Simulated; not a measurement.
Zr$_{2}$O: do energies and stresses tell the same story?

Computed with DFT PBEsol, scalar-relativistic, plane waves, PAW.

Cutoff 420 eV; k points 6×6×4 on the computed 18-atom cell (Γ-centred); Gaussian smearing, width 0.10 eV; no spin polarisation.

Relaxed cell: P312, a = 5.597 Å, b = 5.597 Å, c = 10.345 Å, α = 90.00°, β = 90.00°, γ = 120.00°, 18 atoms in the primitive cell. Whether it is the stable form of this composition wasn't checked.

Energies at zero smearing and pressures from the stress tensor, at volumes with shape and atoms relaxed:
| V (Å³/atom) | E − E(first) (meV/atom) | P (GPa) |
| --- | --- | --- |
| 13.718 | 0.00 | 27.62 |
| 14.186 | -67.73 | 19.05 |
| 14.654 | -112.32 | 11.71 |
| 15.121 | -137.01 | 5.40 |
| 15.589 | -144.64 | 0.00 |
| 16.057 | -137.67 | -4.63 |
| 16.524 | -118.20 | -8.59 |
| 17.148 | -75.88 | -12.97 |

Problem. Check P = −dE/dV between neighbouring volumes, and get the bulk modulus from the pressures alone.

Solution. With 1 eV/Å³ = 160.2 GPa:
| middle V (Å³/atom) | −ΔE/ΔV (GPa) | mean P (GPa) |
| --- | --- | --- |
| 13.952 | 23.205 | 23.336 |
| 14.420 | 15.274 | 15.380 |
| 14.888 | 8.461 | 8.555 |
| 15.355 | 2.614 | 2.701 |
| 15.823 | -2.388 | -2.316 |
| 16.291 | -6.670 | -6.608 |
| 16.836 | -10.876 | -10.779 |

The two differ by 0.13 GPa at most. The mean of two end pressures misses the average over a step by about ΔV² P″/12, up to 0.11 GPa here; with that taken off 0.02 GPa remains. Around V = 15.589 Å³/atom, the two neighbours give B = −V ΔP/ΔV = 15.589 × 10.03 / 0.935 = 167.2 GPa, against B0 = 166.2 GPa from the Birch–Murnaghan fit of the energies.

Cost: 9 runs of about 44 core-minutes in all, on Oxide Virtual Turin-like Processor (Zen 5) (shared hosts).